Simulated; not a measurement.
Runs of the program on LaCo2P2. It takes space group I4/mmm (No. 139, tetragonal). The conventional cell has a = 3.800 Å, b = 3.800 Å, c = 11.014 Å, α = 90.00°, β = 90.00°, γ = 90.00°. Around La (site symmetry 4/mmm) lie 8 P at 3.15 Å and 8 Co at 3.35 Å. Co (site symmetry -4m2) is surrounded by 4 P at 2.20 Å. Around P (site symmetry 4mm) lie 4 Co at 2.20 Å. The cell is a database's computed one.

| task | level | U | cell | cutoff (eV) | points for each segment of the path | hubbard projectors | double counting | gap on the mesh (eV) | pressure (GPa) | moment (μB) | largest force (eV/Å) |
| --- | --- | --- | --- | --- | --- | --- | --- | --- | --- | --- | --- |
| projected density of states | r2SCAN | - | as given | 500 | - | - | - | none | 0.3 | 1.29 | (a) |
| band structure | PBEsol | - | as given | 420 | 14 | - | - | none | -3.7 | 1.05 | 0.29 |
| relaxation of cell and atoms | PBEsol | - | relaxed | 420 | - | - | - | none | 0.0 | (b) | - |
| band structure | PBEsol+U | Co d U = 1 eV, La f U = 1 eV | as given | 420 | 14 | ortho-atomic (the default) | fll (the default) | none | -3.5 | 1.15 | 0.18 |
| projected density of states | r2SCAN+U | Co d U = 1 eV, La f U = 1 eV | as given | 500 | - | ortho-atomic (the default) | fll (the default) | none | 0.7 | 1.42 | 0.08 |

Alike in all rows: potentials or basis built-in PAW; spin collinear, ferromagnetic start; k mesh 10 × 10 × 10; smearing fermi-dirac 0.05 eV.

**Question.** Estimate the missing entries.

**Answer.** (a) 0.02; (b) 0.62.

Caveats: the PAW data sets come from PBE, with cores solved anew for the run's functional, which leaves a small shift of forces and pressure; the magnetic or orbital state may not be the lowest (some runs); the density of states is complete only up to the lowest level of the last band computed (some runs); the U is typed as a test and isn't derived for this compound (some runs); the plane-wave basis is chosen anew once the cell has moved, so the energies of steps on either side of that aren't comparable (some runs).

A k mesh can miss the band edges, and the runs leave out spin-orbit coupling on La.

A gap of «none» marks a metal or a gap under the smearing width.

Not every run made on this cell is shown here.

Cost: 5 timed runs behind this (inputs of 5 atoms) took 47 s to 21 min of wall time each (median 3.9 min), on 1 to 2 threads of various Arm Neoverse and Intel Xeon processors. For example: PBEsol band structure, 47 s on 2 threads; PBEsol cell relaxation, 3.9 min on 2 threads; PBEsol+U band structure, 13 min on one thread. Launch command of the longest: `dft run input.yaml --threads 2 --pin off --max-ram 5632MiB --backend cpu --events-out ev --progress --plain --runs-dir out`. This isn't a like-for-like benchmark. The hosts were shared, and the program was a development build.
